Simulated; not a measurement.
TiSeS: energy above lowest point against volume scale

Free energy against uniform scaling of the volume at fixed shape and fractions; periodic cell, basis, potentials, k mesh and filling as listed. The results are calculated, by an electronic-structure code.

The cell before it is scaled or strained (space group P3m1, No. 156):
```
CELL_PARAMETERS angstrom
3.48830 0.00000 0.00000
-1.74410 3.02090 0.00000
0.00000 0.00000 6.18190
ATOMIC_POSITIONS crystal
Ti 0.33333 0.66667 0.98598
Se 0.66667 0.33333 0.24321
S 0.00000 0.00000 0.77081
```

Settings of every row: functional PBEsol; dispersion none; potentials all-electron LAPW; k mesh 6x6x4; k shift 0x0x0; occupations fermi dirac; smearing width 0.1 eV; spin none; SCF threshold exponent -9.

Limits: a layered crystal: even scaling strains the bonds within the layers, so this curve is stiffer than the crystal under pressure; coarse k mesh, up to 40 meV an atom off; the cell comes from a prototype or a list of computed structures and needn't be the stable phase.

```
row  volume scale  V (Å³/atom)  energy above lowest point (meV/atom)
  1          0.92       19.977                                  15.1
  2          0.96       20.846                                     0
  3             1       21.715                                     ?
  4          1.04       22.583                                  28.6
  5          1.08       23.452                                  65.1
```

Question: what energy above lowest point should row 3 give?

Worked fit of energy above lowest point. Take u = (V_r/V)^(2/3) − 1 with V_r = 21.715 Å³ an atom, which is twice the finite (Eulerian) strain; such expansions in the strain, on which the Birch-Murnaghan equation of state is built, carry the rest volume and the bulk modulus. The shown rows have u = 0.05719, 0.0276, -0.02579, -0.05001. Least squares give energy above lowest point = 5.84 − 557 × u + 12567 × u² meV/atom; a straight line predicts inner rows, each left out in turn, worse (root mean square 21 against 0.096 meV/atom). All shown rows lie on it to the printed digit. Its lowest point lies at u = 0.0222, or V = 21.01 Å³ an atom, and the curvature there gives the bulk modulus at fixed shape and fractions, B = (4/9)(1 + u)² E″(u)/V = 89 GPa. Letting shape and atoms relax would as a rule lower it, by much in layered, chain or molecular crystals. The withheld row has u = 0, so the fit gives 5.84 − 557 × (0) + 12567 × (0)² = 5.8 meV/atom.

The calculation gave 5.8 meV/atom. The fit meets it to the printed digit.

Cost: 5 timed runs behind this (inputs of 3 atoms) took 24 to 26 s of wall time each (median 25 s), on one thread of Arm Neoverse V2. The hosts were shared with other jobs. The program was a development build.
